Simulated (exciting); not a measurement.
# TiPd (P4/mmm) in exciting: equation of state

How stiff is TiPd in PBEsol, and what volume does it want? The cell is scaled to several volumes.

Program: exciting sodium. These are calculated values, not measurements. Logs are shortened: lines on timing, memory, paths and dates and some standing lists are left out, and cuts for length are marked.

## (1) Starting point

The structure is tetragonal, space group P4/mmm (No. 123). The conventional cell has a = 2.815 Å, b = 2.815 Å, c = 3.866 Å, α = 90.00°, β = 90.00°, γ = 90.00°. Pd (site symmetry 4/mmm) is surrounded by 8 Ti at 2.77 Å and 4 Pd at 2.81 Å. Around Ti (site symmetry 4/mmm) lie 8 Pd at 2.77 Å and 4 Ti at 2.81 Å.

The cell comes from a database or a generator and needn't be the stable form of this composition.

## (2) Equation of state, PBEsol, 14.39 Å³/atom (volume scaled by 0.94)

File input.xml:

```xml
<input>
  <title>TiPd</title>
  <structure speciespath="./" tshift="false">
    <crystal scale="1">
      <basevect>5.210447122231 0.000000000000 0.000000000000</basevect>
      <basevect>0.000000000000 5.210447122231 0.000000000000</basevect>
      <basevect>0.000000000000 0.000000000000 7.156107389126</basevect>
    </crystal>
    <species speciesfile="Pd.xml" rmt="2.3">
      <atom coord="0.500000000000 0.500000000000 0.500000000000"/>
    </species>
    <species speciesfile="Ti.xml" rmt="2">
      <atom coord="0.000000000000 0.000000000000 0.000000000000"/>
    </species>
  </structure>
  <groundstate do="fromscratch" ngridk="9 9 7" rgkmax="9" gmaxvr="14" lmaxapw="10" lmaxmat="10" lmaxvr="8" xctype="GGA_PBE_SOL" stype="Fermi Dirac" swidth="0.00183747" nempty="18" ValenceRelativity="iora*" epsengy="1e-05" epspot="1e-05" maxscl="60" outputlevel="normal"/>
</input>
```

Potentials or basis: all-electron LAPW+lo, shipped species files, valence relativity iora*.

On the command line:

```
$ OMP_NUM_THREADS=1 exciting_smp
```

INFO.OUT:

```text
================================================================================
EXCITING SODIUM started
[... 10 lines left out ...]

 Lattice vectors (cartesian) :
      5.2104471222      0.0000000000      0.0000000000
      0.0000000000      5.2104471222      0.0000000000
      0.0000000000      0.0000000000      7.1561073891

 Reciprocal lattice vectors (cartesian) :
      1.2058821748      0.0000000000      0.0000000000
      0.0000000000      1.2058821748      0.0000000000
      0.0000000000      0.0000000000      0.8780171908

 Unit cell volume                           :     194.2794364138
 Brillouin zone volume                      :       1.2767702955

 Species :    1 (Pd)
     parameters loaded from                 :    Pd.xml
     name                                   :    palladium
     nuclear charge                         :     -46.00000000
     electronic charge                      :      46.00000000
     atomic mass                            :  193991.79260000
     muffin-tin radius                      :       2.30000000
     # of radial points in muffin-tin       :     350

     atomic positions (lattice) :
       1 :   0.50000000  0.50000000  0.50000000

 Species :    2 (Ti)
     parameters loaded from                 :    Ti.xml
     name                                   :    titanium
     nuclear charge                         :     -22.00000000
     electronic charge                      :      22.00000000
     atomic mass                            :   87256.20311000
     muffin-tin radius                      :       2.00000000
     # of radial points in muffin-tin       :     350

     atomic positions (lattice) :
       1 :   0.00000000  0.00000000  0.00000000

 Total number of atoms per unit cell        :       2

 Spin treatment                             :    spin-unpolarised

 Number of Bravais lattice symmetries       :      16
 Number of crystal symmetries               :      16

 k-point grid                               :       9    9    7
 Total number of k-points                   :      60
 k-point set is reduced with crystal symmetries

 R^MT_min * |G+k|_max (rgkmax)              :       9.00000000
 Species with R^MT_min                      :       2 (Ti)
 Maximum |G+k| for APW functions            :       4.50000000
 Maximum |G| for potential and density      :      14.00000000

 G-vector grid sizes                        :      24    24    32
 Total number of G-vectors                  :    9011

 Maximum angular momentum used for
     APW functions                          :      10
     computing H and O matrix elements      :      10
     potential and density                  :       8
     inner part of muffin-tin               :       2

 Total nuclear charge                       :     -68.00000000
 Total electronic charge                    :      68.00000000
 Total core charge                          :      38.00000000
 Total valence charge                       :      30.00000000

 Number of empty states                     :      18
 Total number of valence states             :      34

 Maximum Hamiltonian size                   :     340
 Maximum number of plane-waves              :     314
 Total number of local-orbitals             :      26

 Exchange-correlation type                  :      22
     PBEsol, Phys. Rev. Lett. 100, 136406 (2008)
     Generalised gradient approximation (GGA)

 Smearing scheme                            :    Fermi-Dirac
 Smearing width                             :       0.00183747

 Using multisecant Broyden potential mixing
[... 6 lines left out ...]
* Groundstate module started                                                   *
********************************************************************************
 Output level for this task is set to normal

++++++++++++++++++++++++++++++++++++++++++++++++++++++++++++++++++++++++++++++++
[... 5 lines left out ...]
+ SCF iteration number :    1                                                  +
++++++++++++++++++++++++++++++++++++++++++++++++++++++++++++++++++++++++++++++++
 Total energy                               :     -5846.01376230
 _______________________________________________________________
 Fermi energy                               :         0.44175586
 Kinetic energy                             :      6159.41776730
 Coulomb energy                             :    -11823.64861138
 Exchange energy                            :      -177.89931862
 Correlation energy                         :        -3.88359959

 DOS at Fermi energy (states/Ha/cell)       :        56.75745926

 Electron charges :
     core                                   :        38.00000000
     core leakage                           :         0.00000014
     valence                                :        30.00000000
     interstitial                           :         5.05899773
     charge in muffin-tin spheres :
                  atom     1    Pd          :        41.92996572
                  atom     2    Ti          :        21.01103655
     total charge in muffin-tins            :        62.94100227
     total charge                           :        68.00000000
[... 490 lines left out ...]
 Electron charges :
     core                                   :        38.00000000
     core leakage                           :         0.00000013
     valence                                :        30.00000000
     interstitial                           :         4.06030792
     charge in muffin-tin spheres :
                  atom     1    Pd          :        44.39548954
                  atom     2    Ti          :        19.54420254
     total charge in muffin-tins            :        63.93969208
     total charge                           :        68.00000000

 RMS change in effective potential (target) :  0.604509E-08  ( 0.100000E-04)
 Absolute change in total energy   (target) :  0.883013E-06  ( 0.100000E-04)
 Charge distance                   (target) :  0.229386E-08  ( 0.100000E-04)

++++++++++++++++++++++++++++++++++++++++++++++++++++++++++++++++++++++++++++++++
| Convergency criteria checked for the last 2 iterations                       +
| Convergence targets achieved. Performing final SCF iteration                 +
++++++++++++++++++++++++++++++++++++++++++++++++++++++++++++++++++++++++++++++++
 Total energy                               :     -5897.52833943
 _______________________________________________________________
 Fermi energy                               :         0.42801138
 Kinetic energy                             :      6128.41712612
 Coulomb energy                             :    -11842.95235697
 Exchange energy                            :      -179.10144582
 Correlation energy                         :        -3.89166276

 DOS at Fermi energy (states/Ha/cell)       :        56.78988756

 Electron charges :
     core                                   :        38.00000000
     core leakage                           :         0.00000013
     valence                                :        30.00000000
     interstitial                           :         4.06030793
     charge in muffin-tin spheres :
                  atom     1    Pd          :        44.39548957
                  atom     2    Ti          :        19.54420250
     total charge in muffin-tins            :        63.93969207
     total charge                           :        68.00000000

++++++++++++++++++++++++++++++++++++++++++++++++++++++++++++++++++++++++++++++++
[... 7 lines left out ...]

--------------------------------------------------------------------------------
- CAUTION! Warnings have been written in file WARNING.OUT !                    -
--------------------------------------------------------------------------------
================================================================================
| EXCITING SODIUM stopped                                                      =
================================================================================
```

Run time: 2.8 min. Hardware: 1 thread of Arm Neoverse V1, shared host; peak memory 0.13 GiB.

What came out:

- Free energy: -160479.9383 eV
- Band gap on the k mesh: none (metal or under the smearing width)
- All electrons inside the program's atomic spheres: Pd 44.40; Ti 19.54 (radii Pd 2.3, Ti 2.0 bohr)

Caveat: the log's total energy holds no entropy term; the free energy is that total less TS from the occupations.

## (3) Equation of state, PBEsol, 14.70 Å³/atom (volume scaled by 0.96)

Changes to input.xml since step 2:

```diff
@@ -4,5 +4,5 @@
     <crystal scale="1">
-      <basevect>5.210447122231 0.000000000000 0.000000000000</basevect>
-      <basevect>0.000000000000 5.210447122231 0.000000000000</basevect>
-      <basevect>0.000000000000 0.000000000000 7.156107389126</basevect>
+      <basevect>5.247141620785 0.000000000000 0.000000000000</basevect>
+      <basevect>0.000000000000 5.247141620785 0.000000000000</basevect>
+      <basevect>0.000000000000 0.000000000000 7.206504172000</basevect>
     </crystal>
```

Potentials or basis: all-electron LAPW+lo, shipped species files, valence relativity iora*.

On the command line:

```
$ OMP_NUM_THREADS=1 exciting_smp
```

Run time: 2.8 min. Hardware: 1 thread of Arm Neoverse V1, shared host; peak memory 0.13 GiB.

Results (log left out):

```
Free energy                                       : -160479.9585 eV
Band gap on the k mesh                            : none (metal or under the smearing width)
All electrons inside the program's atomic spheres : Pd 44.37; Ti 19.53 (radii Pd 2.3, Ti 2.0 bohr)
```

Caveat: the log's total energy holds no entropy term; the free energy is that total less TS from the occupations.

## (4) Equation of state, PBEsol, 15.01 Å³/atom (volume scaled by 0.98)

Changes to input.xml since step 3:

```diff
@@ -4,5 +4,5 @@
     <crystal scale="1">
-      <basevect>5.247141620785 0.000000000000 0.000000000000</basevect>
-      <basevect>0.000000000000 5.247141620785 0.000000000000</basevect>
-      <basevect>0.000000000000 0.000000000000 7.206504172000</basevect>
+      <basevect>5.283329947881 0.000000000000 0.000000000000</basevect>
+      <basevect>0.000000000000 5.283329947881 0.000000000000</basevect>
+      <basevect>0.000000000000 0.000000000000 7.256205771310</basevect>
     </crystal>
```

On the command line:

```
$ OMP_NUM_THREADS=1 exciting_smp
```

Run time: 2.9 min. Hardware: 1 thread of Arm Neoverse V1, shared host; peak memory 0.13 GiB.

Results (log left out):

```
Free energy                                       : -160479.9640 eV
Band gap on the k mesh                            : none (metal or under the smearing width)
All electrons inside the program's atomic spheres : Pd 44.35; Ti 19.51 (radii Pd 2.3, Ti 2.0 bohr)
```

Caveat: the log's total energy holds no entropy term; the free energy is that total less TS from the occupations.

## (5) Equation of state, PBEsol, 15.31 Å³/atom

Changes to input.xml since step 4:

```diff
@@ -4,5 +4,5 @@
     <crystal scale="1">
-      <basevect>5.283329947881 0.000000000000 0.000000000000</basevect>
-      <basevect>0.000000000000 5.283329947881 0.000000000000</basevect>
-      <basevect>0.000000000000 0.000000000000 7.256205771310</basevect>
+      <basevect>5.319029206108 0.000000000000 0.000000000000</basevect>
+      <basevect>0.000000000000 5.319029206108 0.000000000000</basevect>
+      <basevect>0.000000000000 0.000000000000 7.305235675972</basevect>
     </crystal>
```

Potentials or basis: all-electron LAPW+lo, shipped species files, valence relativity iora*.

On the command line:

```
$ OMP_NUM_THREADS=1 exciting_smp
```

INFO.OUT:

```text
================================================================================
EXCITING SODIUM started
[... 10 lines left out ...]

 Lattice vectors (cartesian) :
      5.3190292061      0.0000000000      0.0000000000
      0.0000000000      5.3190292061      0.0000000000
      0.0000000000      0.0000000000      7.3052356760

 Reciprocal lattice vectors (cartesian) :
      1.1812654272      0.0000000000      0.0000000000
      0.0000000000      1.1812654272      0.0000000000
      0.0000000000      0.0000000000      0.8600934434

[... 646 lines left out ...]
++++++++++++++++++++++++++++++++++++++++++++++++++++++++++++++++++++++++++++++++
 Total energy                               :     -5897.52892162
 _______________________________________________________________
 Fermi energy                               :         0.39329453
 Kinetic energy                             :      6128.20074637
 Coulomb energy                             :    -11842.79192844
 Exchange energy                            :      -179.05435666
 Correlation energy                         :        -3.88338289

 DOS at Fermi energy (states/Ha/cell)       :        62.32642981

 Electron charges :
     core                                   :        38.00000000
     core leakage                           :         0.00000013
     valence                                :        30.00000000
     interstitial                           :         4.17241843
     charge in muffin-tin spheres :
                  atom     1    Pd          :        44.33144592
                  atom     2    Ti          :        19.49613564
     total charge in muffin-tins            :        63.82758157
     total charge                           :        68.00000000

++++++++++++++++++++++++++++++++++++++++++++++++++++++++++++++++++++++++++++++++
[... 7 lines left out ...]

--------------------------------------------------------------------------------
- CAUTION! Warnings have been written in file WARNING.OUT !                    -
--------------------------------------------------------------------------------
================================================================================
| EXCITING SODIUM stopped                                                      =
================================================================================
```

LINENGY.OUT:

```text
Species :    1 (Pd), atom :    1
 APW functions :
  l =  0, order =  1 :   0.4975000000
  l =  1, order =  1 :    1.017500000
  l =  2, order =  1 :   0.1725000000
  l =  3, order =  1 :   0.1500000000
  l =  3, order =  2 :   0.1500000000
  l =  4, order =  1 :   0.1500000000
[... 11 lines left out ...]
  l = 10, order =  1 :   0.1500000000
  l = 10, order =  2 :   0.1500000000
[... 35 lines left out ...]
 local-orbital functions :
  l.o. =  1, l =  0, order =  1 :    1.222500000
  l.o. =  1, l =  0, order =  2 :    1.222500000
  l.o. =  2, l =  1, order =  1 :  -0.7987500000
  l.o. =  2, l =  1, order =  2 :  -0.7987500000
  l.o. =  3, l =  2, order =  1 :   0.3250000000
  l.o. =  3, l =  2, order =  2 :   0.3250000000
  l.o. =  4, l =  0, order =  1 :    1.222500000
  l.o. =  4, l =  0, order =  2 :    1.222500000
  l.o. =  4, l =  0, order =  3 :   -1.683450000
  l.o. =  5, l =  1, order =  1 :  -0.7987500000
  l.o. =  5, l =  1, order =  2 :  -0.7987500000
  l.o. =  5, l =  1, order =  3 :  -0.7959000000
```

WARNINGS.OUT:

```text
Inversion symmetry is present. Consider using input%groundstate%solver%type = "inversionsymmetry"
```

It took 3.3 min on 1 thread of Arm Neoverse V1, shared host; peak memory 0.13 GiB.

Results:

```yaml
Free_energy: -160479.9558 eV
Band_gap_on_the_k_mesh: none (metal or under the smearing width)
All_electrons_inside_the_program's_atomic_spheres: Pd 44.33; Ti 19.50 (radii Pd 2.3, Ti 2.0 bohr)
```

Caveat: the log's total energy holds no entropy term; the free energy is that total less TS from the occupations.

## (6) Equation of state, PBEsol, 15.62 Å³/atom (volume scaled by 1.02)

Changes to input.xml since step 5:

```diff
@@ -4,5 +4,5 @@
     <crystal scale="1">
-      <basevect>5.319029206108 0.000000000000 0.000000000000</basevect>
-      <basevect>0.000000000000 5.319029206108 0.000000000000</basevect>
-      <basevect>0.000000000000 0.000000000000 7.305235675972</basevect>
+      <basevect>5.354255591742 0.000000000000 0.000000000000</basevect>
+      <basevect>0.000000000000 5.354255591742 0.000000000000</basevect>
+      <basevect>0.000000000000 0.000000000000 7.353616130142</basevect>
     </crystal>
```

Potentials or basis: all-electron LAPW+lo, shipped species files, valence relativity iora*.

On the command line:

```
$ OMP_NUM_THREADS=1 exciting_smp
```

Wall time 3.3 min (1 thread of Arm Neoverse V1, shared host); peak memory 0.12 GiB.

The run converged. Its results:

```
Free energy                                       : -160479.9353 eV
Band gap on the k mesh                            : none (metal or under the smearing width)
All electrons inside the program's atomic spheres : Pd 44.31; Ti 19.48 (radii Pd 2.3, Ti 2.0 bohr)
```

Caveat: the log's total energy holds no entropy term; the free energy is that total less TS from the occupations.

## (7) Equation of state, PBEsol, 15.93 Å³/atom (volume scaled by 1.04)

Changes to input.xml since step 6:

```diff
@@ -4,5 +4,5 @@
     <crystal scale="1">
-      <basevect>5.354255591742 0.000000000000 0.000000000000</basevect>
-      <basevect>0.000000000000 5.354255591742 0.000000000000</basevect>
-      <basevect>0.000000000000 0.000000000000 7.353616130142</basevect>
+      <basevect>5.389024459375 0.000000000000 0.000000000000</basevect>
+      <basevect>0.000000000000 5.389024459375 0.000000000000</basevect>
+      <basevect>0.000000000000 0.000000000000 7.401368222219</basevect>
     </crystal>
```

On the command line:

```
$ OMP_NUM_THREADS=1 exciting_smp
```

Wall time 3.8 min (1 thread of Arm Neoverse V1, shared host); peak memory 0.13 GiB.

The run converged. Its results:

```yaml
Free_energy: -160479.9036 eV
Band_gap_on_the_k_mesh: none (metal or under the smearing width)
All_electrons_inside_the_program's_atomic_spheres: Pd 44.30; Ti 19.47 (radii Pd 2.3, Ti 2.0 bohr)
```

Caveat: the log's total energy holds no entropy term; the free energy is that total less TS from the occupations.

## (8) Equation of state, PBEsol, 16.23 Å³/atom (volume scaled by 1.06)

Changes to input.xml since step 7:

```diff
@@ -4,5 +4,5 @@
     <crystal scale="1">
-      <basevect>5.389024459375 0.000000000000 0.000000000000</basevect>
-      <basevect>0.000000000000 5.389024459375 0.000000000000</basevect>
-      <basevect>0.000000000000 0.000000000000 7.401368222219</basevect>
+      <basevect>5.423350381440 0.000000000000 0.000000000000</basevect>
+      <basevect>0.000000000000 5.423350381440 0.000000000000</basevect>
+      <basevect>0.000000000000 0.000000000000 7.448511966103</basevect>
     </crystal>
```

On the command line:

```
$ OMP_NUM_THREADS=1 exciting_smp
```

Wall time 3.5 min (1 thread of Arm Neoverse V1, shared host); peak memory 0.13 GiB.

It converged, with:

```yaml
Free_energy: -160479.8634 eV
Band_gap_on_the_k_mesh: none (metal or under the smearing width)
All_electrons_inside_the_program's_atomic_spheres: Pd 44.28; Ti 19.46 (radii Pd 2.3, Ti 2.0 bohr)
```

Caveat: the log's total energy holds no entropy term; the free energy is that total less TS from the occupations.

## (9) Equation of state, PBEsol

Potentials or basis: all-electron LAPW+lo, shipped species files, valence relativity iora*.

No new run: the results of the series are fitted here.

Results:

```
Equilibrium volume                        : 14.97 Å³/atom
Bulk modulus at fixed shape and positions : 176 GPa
Pressure derivative of the bulk modulus   : 4.8 (rough: it moves with the points fitted)
```

Energy against volume, from the lowest point:
```tsv
volume (Å³/atom)	energy (meV/atom)
14.395	12.84
14.701	2.75
15.007	0.00
15.313	4.11
15.620	14.36
15.926	30.20
16.232	50.28
```

Caveat: the cell was scaled at fixed shape and fractional positions, which overstates the stiffness of a crystal with free parameters, most of all of layers and chains.
